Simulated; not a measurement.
YHg: what changed settings do

The reference input for the program (plane-wave DFT with PAW):

```yaml
crystal:
  lattice:
    - [3.682, 0.0, 0.0]
    - [0.0, 3.682, 0.0]
    - [0.0, 0.0, 3.682]
  atoms:
    - { symbol: "Y", position: [0.5, 0.5, 0.5] }
    - { symbol: Hg, position: [0.0, 0.0, 0.0] }
basis:
  ecutwfc: 420
kpoints:
  mp_grid: { grid: [4, 4, 4] }
hamiltonian:
  xc: pbe
scf:
  occupations: { method: gaussian, width: 0.1 }
output:
  forces: true
  stress: true
  eigenvalues: true
```

Command:

```bash
dft run input.yaml --threads 1 --pin off --max-ram 1331MiB --backend cpu --events-out ev --progress --plain --runs-dir out
```

The run converges in 6 SCF iterations on 10 irreducible k-points: pressure 2.20 GPa, no gap.

The inputs are trials, many of them unsound on purpose. Their numbers show the effect of the settings and aren't properties of the material. Each trial's input is given as a difference from the reference's; energies are extrapolated to zero smearing where there is one, and pressure is positive in compression. Charged cells sit in a uniform background, and their pressures hang on that convention.

Trial 1:

```diff
 basis:
+  ecutrho_ratio: 4
 kpoints:
-  mp_grid: { grid: [4, 4, 4] }
+  mp_grid: { grid: [2, 2, 2], shift: [0.25, 0.25, 0.25] }
 scf:
+  eigensolver: { real_solve: false }
+  max_iter: 53
```

The run converges in 6 SCF iterations on 4 irreducible k-points: energy 81.3 meV per atom below the reference, pressure 2.58 GPa, no gap. It warns that the mesh lowers the symmetry.

Trial 2:

```diff
 kpoints:
-  mp_grid: { grid: [4, 4, 4] }
+  mp_grid: { grid: [1, 2, 2] }
+md:
+  timestep: 1.0
+  n_steps: 3
+  ensemble: nvt_langevin
+  temperature: 100
+  initial_velocities: maxwell_boltzmann
+  seed: 97
```

The trajectory runs its 3 steps, with temperatures 50, 40, 28, 27 K; at its end: pressure 1.57 GPa, largest force 0.013 eV/Å, no gap. It warns that the SCF threshold is loose for the stress.

Trial 3:

```diff
 crystal:
+  symmetry: { tolerance: 0.01 }
+total_charge: 0.1
 kpoints:
-  mp_grid: { grid: [4, 4, 4] }
+  mp_grid: { kspacing: 1.2 }
 hamiltonian:
+  dispersion: none
 scf:
-  occupations: { method: gaussian, width: 0.1 }
+  occupations: { method: fermi_dirac }
+  eigensolver: { kind: davidson }
+  max_iter: 64
```

The run converges in 7 SCF iterations on 4 irreducible k-points: pressure 3.86 GPa (with the neutralising background of the charged cell), no gap.

Trial 4:

```diff
 crystal:
   atoms:
-    - { symbol: "Y", position: [0.5, 0.5, 0.5] }
+    - { symbol: "Y", position: [0.5, 0.5, 0.5], spin: 2.0 }
 kpoints:
-  mp_grid: { grid: [4, 4, 4] }
+  mp_grid: { grid: [1, 1, 1] }
+  band_path: { path: [[0, 0, 0], [0.5, 0, 0], [0.5, 0.5, 0.5]], npoints: 8 }
 hamiltonian:
-  xc: pbe
+  xc: blyp
+  hubbard: { sites: [{ species: Hg, l: d }], projectors: ortho-atomic }
+  dispersion: rvv10
 scf:
+  lower_state_search: "off"
+  max_iter: 60
 output:
+  populations: true
+magnetization:
+  spin_polarized: true
+  magnetic_field: 300
```

The program refuses the input:

```text
Error: inconsistent input (hamiltonian.dispersion, hamiltonian.xc): `dispersion: rvv10` has no canonical (b, C) pairing for the chosen semilocal exchange/correlation — only rPW86-x + PBE96-c (the original rVV10) and r²SCAN are tabulated
```

Next try, with these keys changed back:

```diff
 hamiltonian:
-  dispersion: rvv10
```

The program refuses the input:

```text
Error: inconsistent input (hamiltonian.hubbard.sites[].u_eff, hamiltonian.hubbard.sites[].u, hamiltonian.hubbard.sites[].exx): hamiltonian.hubbard: each entry needs `u_eff:` (Dudarev), `u:` and optionally `j:` (Liechtenstein), or `exx:` (on-site exact exchange)
```

Next try, with these keys changed back:

```diff
 hamiltonian:
-  hubbard: { sites: [{ species: Hg, l: d }], projectors: ortho-atomic }
```

The run converges in 12 SCF iterations on 1 irreducible k-point: pressure -3.41 GPa, no gap, cell moment 1.00 μB (in the typed magnetic field). It warns that the state wasn't tested for a lower one.

Trial 5:

```diff
 basis:
-  ecutwfc: 420
+  ecutwfc: 370
 hamiltonian:
-  xc: pbe
+  xc: lda
+magnetization:
+  spin_polarized: true
+  initial_magnetization: 0.0
```

The run converges in 8 SCF iterations on 10 irreducible k-points: pressure -3.87 GPa, no gap, cell moment 0.00 μB. It warns that the cutoff lies under the recommended one, 420 eV for these potentials; that no starting moments were given.

Trial 6 (atoms moved):

```diff
 crystal:
   atoms:
-    - { symbol: "Y", position: [0.5, 0.5, 0.5] }
-    - { symbol: Hg, position: [0.0, 0.0, 0.0] }
+    - { symbol: "Y", position: [0.5041818621, 0.4822796466, 0.5047673618] }
+    - { symbol: Hg, position: [0.0075788524, -0.0077715207, -0.0005508808] }
 basis:
-  ecutwfc: 420
+  ecutwfc: "16 Ry"
+  xc_grid: 3
 hamiltonian:
-  xc: pbe
+  xc: blyp
+  dispersion: d3bj
 scf:
+  lower_state_search: standard
```

The run converges in 7 SCF iterations on 36 irreducible k-points: pressure -2.09 GPa (unreliable at so low a cutoff), largest force 0.135 eV/Å (unreliable too), no gap. It warns that the cutoff lies under the recommended one, 420 eV for these potentials. Forces of BLYP on these PAW sets can be off by 10 %.

Trial 7:

```diff
 basis:
-  ecutwfc: 420
+  ecutwfc: "29 Ry"
+  ecutrho_ratio: 12
 scf:
-  occupations: { method: gaussian, width: 0.1 }
+  occupations: { method: fermi_dirac, width: "1000 K" }
```

The run converges in 6 SCF iterations on 10 irreducible k-points: energy 1.52 meV per atom below the reference, pressure 2.26 GPa, no gap. It warns that the cutoff lies under the recommended one, 420 eV for these potentials.

Trial 8:

```diff
 hamiltonian:
+  hubbard: { sites: [{ species: Hg, l: d, u: 3.1, j: 0.96 }] }
```

The run converges in 7 SCF iterations on 10 irreducible k-points: pressure 2.97 GPa, no gap. It warns that the count of filled bands differs between k-points. Under a U the state reached may not be the lowest.

Trial 9:

```diff
 kpoints:
+  band_path: { path: [VBM, CBM], npoints: 5 }
 hamiltonian:
-  xc: pbe
+  xc: pbesol
```

The run converges in 6 SCF iterations on 10 irreducible k-points: pressure -1.38 GPa, no gap.

Trial 10:

```diff
 basis:
-  ecutwfc: 420
+  ecutwfc: 250
 scf:
+  lower_state_search: standard
 output:
+  populations: true
```

The run converges in 6 SCF iterations on 10 irreducible k-points: energy 794 meV per atom above the reference, pressure 1.99 GPa (unreliable at so low a cutoff), no gap. It warns that the cutoff lies under the recommended one, 420 eV for these potentials.

Trial 11 (volume scaled):

```diff
 crystal:
   lattice:
-    - [3.682, 0.0, 0.0]
-    - [0.0, 3.682, 0.0]
-    - [0.0, 0.0, 3.682]
+    - [3.694232648, 0.0, 0.0]
+    - [0.0, 3.694232648, 0.0]
+    - [0.0, 0.0, 3.694232648]
 basis:
+  ecutrho_ratio: 10
+  precision: f64
 kpoints:
-  mp_grid: { grid: [4, 4, 4] }
+  mp_grid: { grid: [2, 2, 2], shift: [0.25, 0.25, 0.25] }
 scf:
-  occupations: { method: gaussian, width: 0.1 }
+  occupations: { method: tetrahedron }
+  max_iter: 40
```

The run converges in 6 SCF iterations on 4 irreducible k-points: energy 87.4 meV per atom below the reference, pressure 1.52 GPa, no gap. It warns that the printed bands weren't solved further after the SCF; that the mesh lowers the symmetry; that forces and stress under tetrahedra may miss the energy's slope.

Trial 12:

```diff
 crystal:
   atoms:
-    - { symbol: "Y", position: [0.5, 0.5, 0.5] }
-    - { symbol: Hg, position: [0.0, 0.0, 0.0] }
+    - { symbol: "Y", position: [0.4972889962, 0.5401816991, 0.5613487851] }
+    - { symbol: Hg, position: [-0.0104339431, 0.0297057822, -0.011687978] }
 kpoints:
-  mp_grid: { grid: [4, 4, 4] }
+  mp_grid: { grid: [2, 2, 2] }
 scf:
-  occupations: { method: gaussian, width: 0.1 }
+  occupations: { method: tetrahedron_uncorrected }
+  algorithm: fast
+  max_iter: 81
```

The program refuses the input:

```text
Error: YAML parse error: error: line 17 column 14: unknown variant `fast`, expected one of auto, density_mixing, direct_min
```

Next try, with these keys changed back:

```diff
 scf:
-  algorithm: fast
```

The run converges in 7 SCF iterations on 8 irreducible k-points: energy 7.21 meV per atom below the reference, pressure 4.91 GPa, largest force 0.214 eV/Å, no gap. It warns that the printed bands weren't solved further after the SCF.

Wall-clock times with 2 atoms in the input, where recorded: PBE single point (7 runs), 1.6 to 2.7 s each; BLYP+D3(BJ) single point, 3.6 s; BLYP single point, 3.7 s; LDA single point, 3.8 s; PBE+U single point, 4.3 s; PBE dynamics run, 4.5 s; PBEsol single point, 12 s. They ran on one thread (processor not recorded). This isn't a like-for-like benchmark. The program was a development build.
